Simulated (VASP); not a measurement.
Crystal: TiRu.

```
Ti Ru
1.0
     3.08133    0.00000    0.00000
     0.00000    3.08133    0.00000
     0.00000    0.00000    3.08133
Ti Ru
1 1
Direct
  0.50000 0.50000 0.50000
  0.00000 0.00000 0.00000
```

```yaml
Program: VASP 6.6.1
Task: relaxation of cell and atoms
Functional: PBE
Dispersion: D3(BJ)
Potentials_or_basis: VASP PAW PBE potentials, release 64 (Ti_sv, Ru_pv)
Cutoff: 600 eV
k_mesh: 14 × 14 × 14
Occupations: gaussian, width 0.1 eV
Spin: no spin polarisation
```

At the start: pressure -7.5 GPa; volume 14.63 Å³/atom.

Task: How do energy, volume and symmetry change on relaxing?

Result: Over 7 steps the energy falls by 12.5 meV/atom and the volume is 14.13 Å³/atom (-3.4 %); space group Pm-3m (No. 221, to 0.05 Å).

The path:
| step | energy change (eV) | largest force (eV/Å) | pressure (GPa) | volume (Å³) |
| --- | --- | --- | --- | --- |
| 1 | 0.0000 | 0.0000 | -7.50 | 29.26 |
| 2 | 0.0846 | 0.0000 | 17.80 | 26.45 |
| 3 | -0.0240 | 0.0000 | -1.19 | 28.40 |
| 4 | -0.0250 | 0.0000 | -0.08 | 28.27 |
| 5 | -0.0250 | 0.0000 | 0.07 | 28.25 |
| 6 | -0.0250 | 0.0000 | -0.10 | 28.27 |
| 7 | -0.0250 | 0.0000 | 0.00 | 28.26 |

Final structure:
```yaml
crystal:
  lattice:
    - [3.04582, 0.00000, 0.00000]
    - [0.00000, 3.04582, 0.00000]
    - [0.00000, 0.00000, 3.04582]
  atoms:
    - { symbol: Ti, position: [0.50000, 0.50000, 0.50000] }
    - { symbol: Ru, position: [0.00000, 0.00000, 0.00000] }
```

Caveat: pairwise dispersion overbinds metals, which lowers pressure and volume.

Run time: the PBE+D3(BJ) cell relaxation behind this (2 atoms in its input) took 11 min on one MPI rank of Intel Xeon 6975P-C (Granite Rapids). Launch command: `mpirun -np 1 vasp_std > vasp.out`. The host was shared with other jobs, which can slow a run.
